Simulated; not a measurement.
Hf2H2Pd:

```
Hf Pd H
1.0
    -1.62045    1.62045    6.03092
     1.62045   -1.62045    6.03092
     1.62045    1.62045   -6.03092
Hf Pd H
2 1 2
Direct
  0.35863 0.35863 0.00000
  0.64136 0.64136 0.00000
  0.00000 0.00000 0.00000
  0.25000 0.75000 0.50000
  0.75000 0.25000 0.50000
```

The cell comes from a database or a generator and needn't be the stable form of this composition.

- Program: an electronic-structure code
- Task: relaxation of cell and atoms
- Functional: r2SCAN
- Dispersion: D3(BJ)-ATM
- Potentials or basis: built-in PAW
- Cutoff: 500 eV (not typed: the program's choice for these potentials)
- k mesh: 11 × 11 × 11
- Occupations: fermi-dirac, width 0.05 eV
- Spin: no spin polarisation

At the start: volume 12.67 Å³/atom.

Q: How do energy, volume and symmetry change on relaxing?

A: It ends after 6 steps and the volume is 12.37 Å³/atom (-2.3 %); space group I4/mmm (No. 139, to 0.05 Å).

The path:
```csv
step,energy change (eV),largest force (eV/Å),volume (Å³)
1,0.0000,0.1095,63.35
2,-0.0164,0.0226,62.06
3,-0.0168,0.0033,61.92
4,-0.0169,0.0004,61.87
5,-0.0170,0.0005,61.87
6,-0.0163,0.0003,61.87
```

Final structure:
```xyz
5
Lattice="-1.5979 1.5979 6.0577 1.5979 -1.5979 6.0577 1.5979 1.5979 -6.0577" Properties=species:S:1:pos:R:3 pbc="T T T"
Hf    0.0000    0.0000    4.3315
Hf    0.0000    0.0000    7.7839
Pd    0.0000    0.0000    0.0000
H     1.5979    0.0000    3.0288
H     0.0000    1.5979    3.0288
```

Caveat: the plane-wave basis is chosen anew once the cell has moved, so the energies of steps on either side of that aren't comparable; pairwise dispersion overbinds metals, which lowers pressure and volume; the PAW data sets come from PBE, with cores solved anew for the run's functional, which leaves a small shift of forces and pressure.

The run behind this (5 atoms in its input) needed 2.7 min on 2 threads of AMD EPYC 7R43 (Zen 3), with a peak memory of 0.78 GiB. Launch command: `dft run input.yaml --threads 2 --pin off --max-ram 5632MiB --backend cpu --events-out ev --progress --plain --runs-dir out`. The host was shared, and the program was a development build.
